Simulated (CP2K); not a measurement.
Crystal: Ni.

```xyz
1
Lattice="2.3967 0.0000 0.0000 -0.7989 2.2596 0.0000 -0.7989 -1.1298 1.9569" Properties=species:S:1:pos:R:3 pbc="T T T"
Ni    0.0000    0.0000    0.0000
```

This isn't the form of Ni at room conditions, which is fcc.

Base run:

* Program: CP2K 2026.2
* Functional: RPBE
* Potentials or basis: POTENTIAL_UZH Ni GTH-PBE-q18; TZVP-MOLOPT-PBE-GTH basis
* Density cutoff: 8844 eV
* k mesh: 13 × 13 × 13
* Occupations: gaussian, width 0.02 eV
* Spin: collinear spin, ferromagnetic start
* Starting moments: [1.0] μB

Its results: pressure 12.9 GPa; site moments Ni +0.62 μB.

The run is repeated on the same cell with these changes: functional from RPBE to PBE; ngrids from 4 to 5. What comes out?

Pressure 7.5 GPa; site moments Ni +0.63 μB.

Caveats: the basis of atomic orbitals isn't converged, which shifts pressures, moduli and gaps; the potentials were made for another functional, which shifts forces and pressure (some runs).

Wall times: PBE single point, 13 min; RPBE single point, 30 min. They ran on one thread of Arm Neoverse V1. Launch command: `OMP_NUM_THREADS=1 cp2k.psmp -i ni_scf.inp -o ni_scf.out`. The times give a sense of scale, and aren't a controlled comparison. The hosts were shared with other jobs.
